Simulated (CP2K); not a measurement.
AgAu:

```
Au Ag
1.0
     5.02113    0.00000    0.00000
     4.17488    2.78964    0.00000
     4.17488    1.26647    2.48559
Au Ag
1 1
Direct
  0.50000 0.50000 0.50000
  0.00000 0.00000 0.00000
```

The cell comes from a database or a generator and needn't be the stable form of this composition.

| Quantity | Value |
| --- | --- |
| Program | CP2K 2026.2 |
| Task | single point |
| Functional | PBEsol |
| Potentials or basis | POTENTIAL_UZH Au GTH-PBE-q11, Ag GTH-PBE-q11; TZVP-MOLOPT-PBE-GTH basis |
| Density cutoff | 6803 eV |
| k mesh | 11 × 11 × 11 |
| Occupations | fermi-dirac, width 0.05 eV |
| Spin | no spin polarisation |

On this cell: pressure -1.8 GPa; largest force under 0.003 eV/Å; band gap on the k mesh none (metal or under the smearing width).

The same run follows on a disturbed copy (atoms moved at random, drawn with an rms of 0.05 Å):

```
CELL_PARAMETERS angstrom
5.02113 0.00000 0.00000
4.17488 2.78964 0.00000
4.17488 1.26647 2.48559
ATOMIC_POSITIONS crystal
Au 0.49194 0.49400 0.51934
Ag 0.00090 0.99419 0.00243
```

Q: What changes?

A: The energy (extrapolated to zero smearing) moves by +2.8 meV/atom; pressure -1.7 GPa; largest force 0.259 eV/Å; band gap on the k mesh none (metal or under the smearing width).

Forces on the atoms (eV/Å):
```
Au  -0.227 -0.086 -0.089
Ag   0.227  0.086  0.089
```

Stress tensor (GPa, compression positive):
```
-0.74  0.49  0.34
 0.49 -2.07  0.13
 0.34  0.13 -2.25
```

Caveats: the potentials were made for another functional, which shifts forces and pressure; the basis of atomic orbitals isn't converged, which shifts pressures, moduli and gaps.

Cost: of two timed runs behind this (PBEsol single point; inputs of 2 atoms), the shorter took 5 min of wall time and the longer 6.9 min, on one thread of Arm Neoverse V1. Launch command: `OMP_NUM_THREADS=1 cp2k.psmp -i agau_scf.inp -o agau_scf.out`. The hosts were shared with other jobs, which can slow a run.
